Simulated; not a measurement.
Calculated with an electronic-structure code: ThIn₃, settings compared

Input:

```yaml
crystal:
  lattice:
    - [4.984954, 0.0, 0.0]
    - [0.0, 4.984954, 0.0]
    - [0.0, 0.0, 4.984954]
  atoms:
    - { symbol: Th, position: [0.0, 0.0, 0.0] }
    - { symbol: In, position: [0.0, 0.5, 0.5] }
    - { symbol: In, position: [0.5, 0.0, 0.5] }
    - { symbol: In, position: [0.5, 0.5, 0.0] }
  symmetry: { tolerance: 0.0003 }
kpoints:
  mp_grid: { grid: [4, 4, 4], shift: [0, 0, 0] }
magnetization:
  spin_polarized: false
scf:
  occupations: { method: fermi_dirac, width: 0.0508 }
hamiltonian:
  pseudopotentials: { kind: paw }
  xc: pbe
basis:
  ecutwfc: 420
output:
  forces: true
  stress: true
  eigenvalues: true
```

Launch command:

```bash
dft run input.yaml --threads 1 --pin off --max-ram 2560MiB --backend cpu --events-out ev --progress --plain --runs-dir out
```

Origin of the cell: a database entry, scaled a little.

Output of this run (shortened):

```
SCF iter   1: F=—  HF=-30028.216996 eV  Δρ=1.51e-3  dr2=1.30e-3
SCF iter   2: F=—  HF=-30028.216155 eV  Δρ=8.21e-4  dr2=4.33e-4
SCF iter   3: F=—  HF=-30028.216605 eV  Δρ=2.18e-4  dr2=4.71e-5
SCF iter   4: F=—  HF=-30028.216611 eV  Δρ=6.97e-5  dr2=7.10e-6
SCF iter   5: F=—  HF=-30028.216611 eV  Δρ=2.23e-5  dr2=5.59e-7
SCF iter   6: F=-30028.216611 eV  HF=-30028.216611 eV  Δρ=4.63e-6  dr2=2.09e-8
SCF 1 converged in 6 iterations: F = -30028.216611 eV  dr2 = 2.09e-8
SCF converged after 6 iterations
Free energy (F): -30028.216611 eV
Harris-Foulkes:  -30028.216611 eV  (|F-HF|=3.78e-9)
Internal energy: -30028.163546 eV  (E = F + TS)
E sigma→0 (E₀):  -30028.190078 eV
Entropy (-TS):   -0.053065 eV (-13.266 meV/atom)
Fermi energy:    10.181736 eV
--- Per-component energies (eV) ---
  E_band       = -134.414783
  E_kinetic    = 942.072552
  E_local      = -3842.953516  (includes V_loc(G=0)·N_el)
  E_nonlocal   = 1255.518781
  E_hartree    = 1465.063150
  E_xc         = -1031.965885
  E_vxc        = -471.360761  (∫ρ·V_xc dr)
  E_paw        = -24507.523085  (= ΣΔE_a)
  E_vpaw       = -947.819261  (= ΣTr[D̂ρ^β])
  E_aug_tail   = 0.000078  (compensation charges beyond the density's cutoff)
  E_ewald      = -4308.375620
  E_smearing   = -0.053065  (= −TS)
  Σ components = -30028.216611   (vs F -30028.216611, Δ=0.00e0)
--- Forces (eV/Å), atoms counted from 1 ---
  atom   1  Th    -0.000000     0.000000     0.000000
  atom   2  In     0.000000    -0.000000    -0.000000
  atom   3  In    -0.000000    -0.000000    -0.000000
  atom   4  In     0.000000     0.000000    -0.000000
  max |Σ_I F_I| component: 0.0 eV/Å
--- Stress (GPa, compression-positive) ---
       -6.689687       0.000000       0.000000
       -0.000000      -6.689687       0.000000
        0.000000       0.000000      -6.689687
  P = ⅓ Tr σ = -6.6897 GPa (-66.897 kbar)
```

The same input was run again with these changes:

1. `hamiltonian.xc` pbe → lc_wpbe; `scf.initial_density.chi_scale` default → 0.3
2. `basis.xc_grid` default → 4; `scf.occupations.method` fermi_dirac → gaussian; `scf.occupations.width` 0.0508 → 0.01
3. `hamiltonian.hubbard` default → { sites: [{ species: Th, l: f, u_eff: 5.0 }], double_counting: amf }; `magnetization` { spin_polarized: false } → { spin_polarized: true } (starts: random); typed moments: Th1 0.5, In2 0.5, In3 1, In4 -1
4. `kpoints.mp_grid.grid` [4, 4, 4] → [1, 1, 1]; `scf.max_iter` default → 80

```csv
run,end,SCF iterations,P (GPa),max force component (eV/Å),moment (μB),ΔE(σ→0) (meV/atom)
base,converged,6,-6.69,0.000,–,0
1,converged,45,-11.64,0.000,–,–
2,converged,7,-6.85,0.000,–,3.24
3,converged,16,-6.68,0.000,0.00,–
4,converged,9,-3.54,0.000,–,1183.98
```

Energies are compared only where functional, datasets, charge and starting cell are the same.

Not properties of the system: run 4 (one k-point for a small cell).

Caveats of the base run: no moments, though an odd count or open d shells may carry them; no spin-orbit coupling, though heavy elements are present; the k mesh is coarse if the cell is a metal.

Run 1: the exchange threshold is loose for a stress.
Run 3: a starting moment was lost.

Time of the base run: 2.3 s on 1 thread of Arm Neoverse V2 (shared host), peak memory 0.37 GiB, from the program's own first density.
